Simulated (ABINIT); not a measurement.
The system is CsH.

```xyz
2
Lattice="0.0000 3.1880 3.1880 3.1880 0.0000 3.1880 3.1880 3.1880 0.0000" Properties=species:S:1:pos:R:3 pbc="T T T"
Cs    0.0000    0.0000    0.0000
H     3.1880    3.1880    3.1880
```

Base run:

- Program: ABINIT 10.8.3 (patched build)
- Functional: PBEsol
- Potentials or basis: PseudoDojo NC SR PBEsol v0.4 stringent
- Cutoff: 871 eV
- k mesh: 5 × 5 × 5
- Occupations: fermi-dirac, width 0.05 eV
- Spin: no spin polarisation

Its results: band gap on the k mesh 2.64 eV, direct; pressure -0.6 GPa.

Q: The run is repeated on the same cell with these changes: functional from PBEsol to LDA; potentials or basis from PseudoDojo NC SR PBEsol v0.4 stringent to PseudoDojo NC SR LDA v0.4.1 standard; cutoff from 871 eV to 762 eV. What comes out?

A: Band gap on the k mesh 2.48 eV, direct; pressure -1.3 GPa.

Caveats: spin-orbit coupling is left out, which moves the levels of the heavy elements; an odd mesh through Γ misses points on the zone boundary, where band edges often lie.

Not every run made on this cell is shown here.

Wall-clock times with 2 atoms in the input: LDA single point, 6.8 s on 4 MPI ranks of Intel Xeon Platinum 8259CL (Skylake/Cascade Lake); PBEsol single point, 11 s on one thread of Arm Neoverse V2. The times give a sense of scale, and aren't a controlled comparison. The hosts were shared with other jobs, which can slow a run.
